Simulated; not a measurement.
A run of the program:

Contents of input.yaml:

```yaml
crystal:
  lattice:
    - [-1.9907572976, 1.9907572976, 5.7243631815]
    - [1.9907572976, -1.9907572976, 5.7243631815]
    - [1.9907572976, 1.9907572976, -5.7243631815]
  atoms:
    - { symbol: Sr, position: [0.0, 0.0, 0.0] }
    - { symbol: As, position: [0.64864529, 0.64864529, 0.0] }
    - { symbol: As, position: [0.35135471, 0.35135471, 0.0] }
    - { symbol: Co, position: [0.25, 0.75, 0.5], spin: 3.0 }
    - { symbol: Co, position: [0.75, 0.25, 0.5], spin: 3.0 }
hamiltonian:
  xc: pbesol
  pseudopotentials: { kind: paw }
magnetization:
  spin_polarized: true
  initial_magnetization: 6.0
  spin_locking: { lock_magnetization: hard }
kpoints:
  mp_grid: { grid: [8, 8, 8] }
scf:
  occupations: { method: fermi_dirac, width: 0.05 }
  lower_state_search: "off"
output:
  forces: true
  stress: true
  eigenvalues: true
```

Potentials or basis: built-in PAW.

Run with:

```console
$ dft run input.yaml --threads 2 --pin off --max-ram 5632MiB --backend cpu --events-out ev --progress --plain --runs-dir out
```

Hardware: 2 threads of Intel(R) Xeon(R) Platinum 8259CL CPU @ 2.50GHz (Skylake/Cascade Lake) (shared host).

**Question.** How long does it take, and how much memory?

**Answer.** It took 20 s on 2 threads of Intel(R) Xeon(R) Platinum 8259CL CPU @ 2.50GHz (Skylake/Cascade Lake), on a shared host, peak memory 0.7 GiB. Counts: scf iterations 12, plane waves 1807, k points 59, bands 48.
